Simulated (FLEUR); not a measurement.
# AlAu (Pm-3m) in FLEUR: a series of runs

The runs below take AlAu through band structure, equation of state, with LDA.

All numbers are computed with FLEUR MaX-R8.1 (later development tree); they aren't measurements. Logs are shortened: lines on timing, memory, paths and dates and some standing lists are left out, and cuts for length are marked.

## (1) Starting point

The structure is cubic, space group Pm-3m (No. 221). The conventional cell has a = 3.224 Å, b = 3.224 Å, c = 3.224 Å, α = 90.00°, β = 90.00°, γ = 90.00°. Around Au (site symmetry m-3m) lie 8 Al at 2.79 Å. Al (site symmetry m-3m) has 8 Au at 2.79 Å as nearest neighbours.

The cell comes from a database or a generator and needn't be the stable form of this composition.

## (2) Band structure, LDA

Input file inp.xml:

```xml
<?xml version="1.0" encoding="UTF-8" standalone="no"?>
<fleurInput fleurInputVersion="0.39">
   <comment>
      AlAu                                                                                                
   </comment>
   <calculationSetup>
      <cutoffs Kmax="4.28" Gmax="13.3" GmaxXC="13.3" numbands="0"/>
      <scfLoop itmax="60" minDistance="0.00001" maxIterBroyd="15" imix="Anderson" alpha="0.05" precondParam="0.0" spinf="2.0" sdNocoIR="T"/>
      <coreElectrons ctail="T" frcor="F" kcrel="0" coretail_lmax="0"/>
      <xcFunctional name="vwn" relativisticCorrections="F"/>
      <magnetism jspins="1"/>
      <soc l_soc="F" theta="0.0" phi="0.0" spav="F"/>
      <expertModes spex="0" secvar="F"/>
      <geometryOptimization l_f="F" forcealpha="1.0" forcemix="BFGS" epsdisp="0.00001" epsforce="0.00001"/>
      <ldaU l_linMix="F" mixParam="0.05" spinf="1.0"/>
   </calculationSetup>
   <cell>
      <bzIntegration valenceElectrons="30.0" mode="hist" fermiSmearingEnergy="0.00183747">
         <kPointListSelection listName="default-1"/>
         <!-- k-points included here -->
         <xi:include xmlns:xi="http://www.w3.org/2001/XInclude" href="kpts.xml"> </xi:include>
      </bzIntegration>
      <!-- symmetry operations included here -->
      <xi:include xmlns:xi="http://www.w3.org/2001/XInclude" href="sym.xml"> </xi:include>
      <bulkLattice scale="1.0">
[... 30 lines left out ...]
            <stateOccupation state="(3p3/2)" spinUp="0.333333" spinDown="0.333333"/>
         </electronConfig>
         <energyParameters s="3" p="3" d="3" f="4"/>
         <lo type="SCLO" l="0" n="2" eDeriv="0"/>
         <lo type="SCLO" l="1" n="2" eDeriv="0"/>
         <lo type="SCLO" l="2" n="3" eDeriv="2"/>
         <lo type="SCLO" l="3" n="4" eDeriv="2"/>
      </species>
   </atomSpecies>
   <atomGroups>
      <atomGroup species="Gold (Au)">
         <relPos label="                   1">1.000/2.000 1.000/2.000 1.000/2.000</relPos>
         <force calculate="T" relaxXYZ="TTT"/>
      </atomGroup>
      <atomGroup species="Aluminum (Al)">
         <relPos label="                   2">.0000000000 .0000000000 .0000000000</relPos>
         <force calculate="T" relaxXYZ="TTT"/>
      </atomGroup>
   </atomGroups>
   <output dos="F" band="F" slice="F">
      <checks vchk="F" cdinf="F"/>
      <bandDOS minEnergy="-.5*Htr" maxEnergy="0.5*Htr" sigma="0.015" storeEVData="T"/>
      <vacuumDOS vacdos="F" integ="F" star="F" nstars="0" locx1="0.0" locy1="0.0" locx2="0.0" locy2="0.0" nstm="0" tworkf="0.0"/>
      <unfoldingBand unfoldBand="F" supercellX="1" supercellY="1" supercellZ="1"/>
      <plotting iplot="0" polar="F">
         <plot TwoD="T" vec1="  1.0  0.0  0.0" vec2="  0.0  1.0  0.0" vec3="  0.0  0.0  1.0" zero="  0.0  0.0  0.0" file="plot"/>
      </plotting>
      <chargeDensitySlicing numkpt="0" minEigenval="0.0" maxEigenval="0.0" nnne="0" pallst="F"/>
      <specialOutput eonly="F"/>
      <moessbauerParams electricFieldGradient="T" isomerShift="T" coreHyperfine="T" valenceHyperfine="T"/>
      <magneticCircularDichroism mcd="F" energyLo="-10.0" energyUp="0.0"/>
   </output>
  <!-- We include the file relax.xml here to enable relaxations (see documentation) -->
  <xi:include xmlns:xi="http://www.w3.org/2001/XInclude" href="relax.xml"> <xi:fallback/> </xi:include>
</fleurInput>
```

Input file crystal.txt:

```
AlAu
&input cartesian=F /
3.2239420000  0.0000000000  0.0000000000
0.0000000000  3.2239420000  0.0000000000
0.0000000000  0.0000000000  3.2239420000
1.8897261246
1.0 1.0 1.0

2
79 0.5000000000  0.5000000000  0.5000000000
13 0.0000000000  0.0000000000  0.0000000000

&kpt div1=8 div2=8 div3=8 gamma=T /
```

Input file inp.xml (bands):

```
<?xml version="1.0" encoding="UTF-8" standalone="no"?>
<fleurInput fleurInputVersion="0.39">
   <comment>
      AlAu                                                                                                
   </comment>
   <calculationSetup>
      <cutoffs Kmax="4.28" Gmax="13.3" GmaxXC="13.3" numbands="0"/>
      <scfLoop itmax="60" minDistance="0.00001" maxIterBroyd="15" imix="Anderson" alpha="0.05" precondParam="0.0" spinf="2.0" sdNocoIR="T"/>
      <coreElectrons ctail="T" frcor="F" kcrel="0" coretail_lmax="0"/>
      <xcFunctional name="vwn" relativisticCorrections="F"/>
      <magnetism jspins="1"/>
      <soc l_soc="F" theta="0.0" phi="0.0" spav="F"/>
      <expertModes spex="0" secvar="F"/>
      <geometryOptimization l_f="F" forcealpha="1.0" forcemix="BFGS" epsdisp="0.00001" epsforce="0.00001"/>
      <ldaU l_linMix="F" mixParam="0.05" spinf="1.0"/>
   </calculationSetup>
   <cell>
      <bzIntegration valenceElectrons="30.0" mode="hist" fermiSmearingEnergy="0.00183747">
         <kPointListSelection listName="path-1"/>
         <!-- k-points included here -->
         <xi:include xmlns:xi="http://www.w3.org/2001/XInclude" href="kpts.xml"> </xi:include>
      </bzIntegration>
      <!-- symmetry operations included here -->
      <xi:include xmlns:xi="http://www.w3.org/2001/XInclude" href="sym.xml"> </xi:include>
      <bulkLattice scale="1.0">
         <bravaisMatrix>
[... 30 lines left out ...]
         </electronConfig>
         <energyParameters s="3" p="3" d="3" f="4"/>
         <lo type="SCLO" l="0" n="2" eDeriv="0"/>
         <lo type="SCLO" l="1" n="2" eDeriv="0"/>
         <lo type="SCLO" l="2" n="3" eDeriv="2"/>
         <lo type="SCLO" l="3" n="4" eDeriv="2"/>
      </species>
   </atomSpecies>
   <atomGroups>
      <atomGroup species="Gold (Au)">
         <relPos label="                   1">1.000/2.000 1.000/2.000 1.000/2.000</relPos>
         <force calculate="T" relaxXYZ="TTT"/>
      </atomGroup>
      <atomGroup species="Aluminum (Al)">
         <relPos label="                   2">.0000000000 .0000000000 .0000000000</relPos>
         <force calculate="T" relaxXYZ="TTT"/>
      </atomGroup>
   </atomGroups>
   <output dos="F" band="T" slice="F">
      <checks vchk="F" cdinf="F"/>
      <bandDOS minEnergy="-.5*Htr" maxEnergy="0.5*Htr" sigma="0.015" storeEVData="T"/>
      <vacuumDOS vacdos="F" integ="F" star="F" nstars="0" locx1="0.0" locy1="0.0" locx2="0.0" locy2="0.0" nstm="0" tworkf="0.0"/>
      <unfoldingBand unfoldBand="F" supercellX="1" supercellY="1" supercellZ="1"/>
      <plotting iplot="0" polar="F">
         <plot TwoD="T" vec1="  1.0  0.0  0.0" vec2="  0.0  1.0  0.0" vec3="  0.0  0.0  1.0" zero="  0.0  0.0  0.0" file="plot"/>
      </plotting>
      <chargeDensitySlicing numkpt="0" minEigenval="0.0" maxEigenval="0.0" nnne="0" pallst="F"/>
      <specialOutput eonly="F"/>
      <moessbauerParams electricFieldGradient="T" isomerShift="T" coreHyperfine="T" valenceHyperfine="T"/>
      <magneticCircularDichroism mcd="F" energyLo="-10.0" energyUp="0.0"/>
   </output>
  <!-- We include the file relax.xml here to enable relaxations (see documentation) -->
  <xi:include xmlns:xi="http://www.w3.org/2001/XInclude" href="relax.xml"> <xi:fallback/> </xi:include>
</fleurInput>
```

Potentials or basis: all-electron, FLAPW.

Command:

```bash
> inpgen -f crystal.txt -profile fastHighL
> # inp.xml edited to the form shown
> fleur_MPI
> fleur_MPI   # second run, on inp.xml (bands)
```

The program printed:

```text
Welcome to FLEUR        (www.flapw.de)
      MaX-Release 8.1          (www.max-centre.eu)

 ========== k-point set info ==========
 Selected k-point list: default-1
 k-point list type: mesh
 8 x 8 x 8
 Number of k points: 35

 ------------Calculation Setup---------------------------
 Number of MPI-tasks      :            1
 Number of PE/node        :            1
 Number of OMP-threads    :            1
 Most efficient MPI parallelization for:
           1           5           7          35
 Additional eigenvalue parallelization possible
 Number of basis functions:          376
 Approximate size of matrices (H+S) per k-point:         0.002 GB
 --------------------------------------------------------
 Iteration:     1   Distance:      16.82615454 me/bohr^3
 Iteration:     2   Distance:      14.45607466 me/bohr^3
 Iteration:     3   Distance:       6.16195516 me/bohr^3
 Iteration:     4   Distance:       4.30091882 me/bohr^3
 Iteration:     5   Distance:       1.86695263 me/bohr^3
 Iteration:     6   Distance:       0.82076091 me/bohr^3
 Iteration:     7   Distance:       0.17904448 me/bohr^3
 Iteration:     8   Distance:       0.07107341 me/bohr^3
 Iteration:     9   Distance:       0.09266162 me/bohr^3
 Iteration:    10   Distance:       0.01126583 me/bohr^3
 Iteration:    11   Distance:       0.00315698 me/bohr^3
 Iteration:    12   Distance:       0.00197085 me/bohr^3
 Iteration:    13   Distance:       0.00022825 me/bohr^3
 Iteration:    14   Distance:       0.00006449 me/bohr^3
 Iteration:    15   Distance:       0.00000687 me/bohr^3

 ********************************************************************
 Run finished successfully
 Stop message:
   all done
 ********************************************************************
```

output (bands):

```text
Welcome to FLEUR        (www.flapw.de)
      MaX-Release 8.1          (www.max-centre.eu)

 ========== k-point set info ==========
 Selected k-point list: path-1
 k-point list type: path
 Number of k points: 60

 ------------Calculation Setup---------------------------
 Number of MPI-tasks      :            1
 Number of PE/node        :            1
 Number of OMP-threads    :            1
 Most efficient MPI parallelization for:
           1           2           3           4           5           6          10          12          15          20          30          60
 Additional eigenvalue parallelization possible
 Number of basis functions:          378
 Approximate size of matrices (H+S) per k-point:         0.002 GB
 --------------------------------------------------------
 Fermi energy correction for metals:
 Fermi energy in bands.* files may not be consistent with last density.
 Please correct it manually (e.g. in band.gnu file).

 Note: Band structure data (together with different weights) is also stored in the banddos.hdf file.
       A convenient way of extracting and plotting the data from that file is by making use of the

 ********************************************************************
 Run finished successfully
 Stop message:
   Charge density postprocessing done.
 ********************************************************************
```

out.xml (last iteration):

```text
<iteration numberForCurrentRun="   15" overallNumber="   15">
         <energyParameters units="Htr">
            <atomicEP atomType="1" spin="1" branch="6s" branchLowest="-3.54" branchHighest="1.23" value="0.1788742973"/>
            <atomicEP atomType="1" spin="1" branch="6p" branchLowest="-1.73" branchHighest="2.08" value="0.3626741002"/>
            <atomicEP atomType="1" spin="1" branch="5d" branchLowest="-11.50" branchHighest="0.37" value="0.2108893971"/>
            <atomicEP atomType="1" spin="1" branch="5f" branchLowest="-2.55" branchHighest="2.35" value="0.6615190359"/>
            <loAtomicEP atomType="1" spin="1" branch="5s" branchLowest="-26.28" branchHighest="-3.54" value="-3.5393752999"/>
            <loAtomicEP atomType="1" spin="1" branch="5p" branchLowest="-19.55" branchHighest="-1.73" value="-1.7929726249"/>
            <loAtomicEP atomType="1" spin="1" branch="5p" branchLowest="-19.55" branchHighest="-1.73" value="-1.7929726249"/>
            <loAtomicEP atomType="1" spin="1" branch="5d" branchLowest="-11.50" branchHighest="0.37" value="0.1928690505"/>
            <loAtomicEP atomType="1" spin="1" branch="5f" branchLowest="-2.55" branchHighest="2.35" value="0.6615101967"/>
            <atomicEP atomType="2" spin="1" branch="3s" branchLowest="-3.42" branchHighest="1.31" value="0.1508127217"/>
            <atomicEP atomType="2" spin="1" branch="3p" branchLowest="-2.03" branchHighest="1.72" value="0.3097115452"/>
            <atomicEP atomType="2" spin="1" branch="3d" branchLowest="-9.99" branchHighest="2.03" value="0.4893573327"/>
            <atomicEP atomType="2" spin="1" branch="4f" branchLowest="-9.99" branchHighest="3.89" value="0.6574867150"/>
            <loAtomicEP atomType="2" spin="1" branch="2s" branchLowest="-54.75" branchHighest="-3.42" value="-3.4192997615"/>
            <loAtomicEP atomType="2" spin="1" branch="2p" branchLowest="-9.99" branchHighest="-2.03" value="-2.0304937257"/>
            <loAtomicEP atomType="2" spin="1" branch="3d" branchLowest="-9.99" branchHighest="2.03" value="0.4893568701"/>
            <loAtomicEP atomType="2" spin="1" branch="4f" branchLowest="-9.99" branchHighest="3.89" value="0.6574885076"/>
         </energyParameters>
         <eigenvalues>
            <eigenvaluesAt spin="1" ikpt="1" k_x="0.00000000" k_y="0.00000000" k_z="0.00000000">
                      -3.5394047860       -3.4193023655       -2.0304109242       -2.0304109242       -2.0304109242
                      -1.7462495783       -1.7462495783       -1.7462495783       -0.0258440972        0.1486990377
                       0.1486990377        0.2178267407        0.2178267407        0.2178267407        0.4930495238
                       0.4930495238        0.4930495238        0.6282794667        0.6652163154        0.6652163154
                       1.0019299771        1.0019299771        1.0019299771        1.0149769495
            </eigenvaluesAt>
            <eigenvaluesAt spin="1" ikpt="2" k_x="0.00000000" k_y="0.00000000" k_z="0.12500000">
                      -3.5394013887       -3.4193018462       -2.0304228824       -2.0304091007       -2.0304091007
                      -1.7464104446       -1.7462381794       -1.7462381794       -0.0165027638        0.1504644174
                       0.1521490174        0.2122753120        0.2122753120        0.2184297689        0.4326495831
                       0.5073555311        0.5073555311        0.6466627710        0.6558229824        0.7249661104
                       0.9225452226        0.9225452226        0.9901462973        1.0032806759
            </eigenvaluesAt>
            <eigenvaluesAt spin="1" ikpt="3" k_x="0.00000000" k_y="0.00000000" k_z="0.25000000">
                      -3.5393931919       -3.4193007131       -2.0304522426       -2.0304060399       -2.0304060399
[... 50 lines left out ...]
            <coreIsomerShift atomType="1" isTotal="2305979.75345">
               <shell n="1" l="0" isomerShift="1910063.18267"/>
               <shell n="2" l="0" isomerShift="286391.82007"/>
               <shell n="2" l="1" isomerShift="20636.22856"/>
               <shell n="3" l="0" isomerShift="65540.86073"/>
               <shell n="3" l="1" isomerShift="5296.50281"/>
               <shell n="4" l="0" isomerShift="16720.73730"/>
               <shell n="3" l="2" isomerShift="0.00217"/>
               <shell n="4" l="1" isomerShift="1330.41855"/>
               <shell n="4" l="2" isomerShift="0.00058"/>
               <shell n="4" l="3" isomerShift="0.00000"/>
            </coreIsomerShift>
            <coreIsomerShift atomType="2" isTotal="1388.86708">
               <shell n="1" l="0" isomerShift="1388.86708"/>
            </coreIsomerShift>
            <isomerShift atomType="1" nucleusRadius="0.0001374" averageDensity="2309521.03948"/>
            <isomerShift atomType="2" nucleusRadius="0.0000708" averageDensity="1487.06762"/>
            <electricFieldGradient atomType="1" VXX="0.00000" VYY="0.00000" VZZ="0.00000" asymParam="0.00000">
            </electricFieldGradient>
            <electricFieldGradient atomType="2" VXX="0.00000" VYY="0.00000" VZZ="0.00000" asymParam="0.00000">
            </electricFieldGradient>
         </moessbauerParams>
         <totalEnergy                                    value="   -19279.3896036577" units="Htr">
            <sumOfEigenvalues                            value="   -11833.8855772628">
               <coreElectrons value="-11800.0092575408"/>
               <valenceElectrons value="-33.8763197219"/>
            </sumOfEigenvalues>
            <densityCoulombPotentialIntegral value="-33452.1118789881"/>
            <densityEffectivePotentialIntegral value="-33946.7082458392"/>
            <chargeDenXCDenIntegral value="-372.6504496620"/>
            <FockExchangeEnergyValence value="0.0000000000"/>
            <FockExchangeEnergyCore value="0.0000000000"/>
            <atomTypeDependentContributions atomType="1">
               <electronNucleiInteractionDifferentMTs value="23968.3929440611"/>
               <MadelungTerm value="-32.1714456842"/>
            </atomTypeDependentContributions>
            <atomTypeDependentContributions atomType="2">
               <electronNucleiInteractionDifferentMTs value="286.1898137241"/>
               <MadelungTerm value="-6.7516796087"/>
            </atomTypeDependentContributions>
            <tkbTimesEntropy value="0.0002764953"/>
            <freeEnergy value="-19279.3898801530"/>
            <extrapolationTo0K value="-19279.3897419053"/>
         </totalEnergy>
         <densityConvergence units="me/bohr^3">
            <chargeDensity spin="1" distance="0.0000068671"/>
         </densityConvergence>
      </iteration>
```

Run time: 28 s. Hardware: 1 thread of Arm Neoverse V2, shared host; peak memory 0.05 GiB.

Results:

```yaml
Free_energy: -524618.9246 eV
Band_gap_along_the_path: none (metal or under the smearing width)
Valence_electrons_inside_the_program's_atomic_spheres: Au 17.85; Al 9.29 (radii Au 2.6, Al 2.29 bohr)
```

Levels at the corners of the path, in eV from the Fermi level:
```
point  band 13  band 14  band 15  band 16  band 17  band 18
    Γ    -4.69    -4.69     2.80     2.80     2.80     6.48
    X    -5.58    -4.58    -3.29     5.84     7.26     7.26
    M    -3.85    -3.44    -3.44    -1.31     0.67     7.06
    Γ    -4.69    -4.69     2.80     2.80     2.80     6.48
    R    -3.80    -0.54     0.93     0.93     0.93     2.00
    X    -5.58    -4.58    -3.29     5.84     7.26     7.26
    M    -3.85    -3.44    -3.44    -1.31     0.67     7.06
    R    -3.80    -0.54     0.93     0.93     0.93     2.00
```

Core levels (eV from the Fermi level):
| atom | levels |
| --- | --- |
| 1 Au | 1s1/2 -80591.3, 2s1/2 -14208.6, 2p1/2 -13627.7, 2p3/2 -11793.7, 3s1/2 -3351.9, 3p1/2 -3090.5, 3p3/2 -2685.9, 4s1/2 -725.8, 3d3/2 -2251.0, 3d5/2 -2163.9, 4p1/2 -614.4, 4p3/2 -517.1, 4d3/2 -334.6, 4d5/2 -316.5, 4f5/2 -82.2, 4f7/2 -78.3 |
| 2 Al | 1s1/2 -1500.4 |

Caveat: spin-orbit coupling is left out, which moves the levels of the heavy elements.

## (3) Equation of state, LDA, 15.75 Å³/atom (volume scaled by 0.94)

Changes to inp.xml since step 2:

```diff
@@ -6,3 +6,3 @@
    <calculationSetup>
-      <cutoffs Kmax="4.28" Gmax="13.3" GmaxXC="13.3" numbands="0"/>
+      <cutoffs Kmax="4.41" Gmax="13.7" GmaxXC="13.7" numbands="0"/>
       <scfLoop itmax="60" minDistance="0.00001" maxIterBroyd="15" imix="Anderson" alpha="0.05" precondParam="0.0" spinf="2.0" sdNocoIR="T"/>
@@ -24,3 +24,3 @@
       <xi:include xmlns:xi="http://www.w3.org/2001/XInclude" href="sym.xml"> </xi:include>
-      <bulkLattice scale="1.0">
+      <bulkLattice scale="0.9795861087">
          <bravaisMatrix>
@@ -34,3 +34,3 @@
       <species name="Gold (Au)" element="Au" atomicNumber="79">
-         <mtSphere radius="2.6" gridPoints="859" logIncrement="0.016"/>
+         <mtSphere radius="2.52" gridPoints="859" logIncrement="0.016"/>
          <atomicCutoffs lmax="10" lnonsphr="10"/>
@@ -49,3 +49,3 @@
       <species name="Aluminum (Al)" element="Al" atomicNumber="13">
-         <mtSphere radius="2.29" gridPoints="757" logIncrement="0.015"/>
+         <mtSphere radius="2.22" gridPoints="757" logIncrement="0.015"/>
          <atomicCutoffs lmax="9" lnonsphr="9"/>
```

Potentials or basis: all-electron, FLAPW.

Command:

```bash
> inpgen -f crystal.txt -profile fastHighL
> # inp.xml edited to the form shown
> fleur_MPI
```

It took 26 s on 1 thread of Arm Neoverse V2, shared host; peak memory 0.09 GiB.

Results (log left out):

| Property | Result |
| --- | --- |
| Free energy | -524618.9841 eV |
| Band gap on the k mesh | none (metal or under the smearing width) |
| Valence electrons inside the program's atomic spheres | Au 17.66; Al 9.23 (radii Au 2.52, Al 2.22 bohr) |

## (4) Equation of state, LDA, 16.08 Å³/atom (volume scaled by 0.96)

Changes to inp.xml since step 3:

```diff
@@ -24,3 +24,3 @@
       <xi:include xmlns:xi="http://www.w3.org/2001/XInclude" href="sym.xml"> </xi:include>
-      <bulkLattice scale="0.9795861087">
+      <bulkLattice scale="0.9864848297">
          <bravaisMatrix>
```

Command:

```bash
> inpgen -f crystal.txt -profile fastHighL
> # inp.xml edited to the form shown
> fleur_MPI
```

Wall time 27 s (1 thread of Arm Neoverse V2, shared host); peak memory 0.09 GiB.

Results (log left out):

| Quantity | Value |
| --- | --- |
| Free energy | -524618.9742 eV |
| Band gap on the k mesh | none (metal or under the smearing width) |
| Valence electrons inside the program's atomic spheres | Au 17.63; Al 9.20 (radii Au 2.52, Al 2.22 bohr) |

(Part 1 of 2 ends here.)
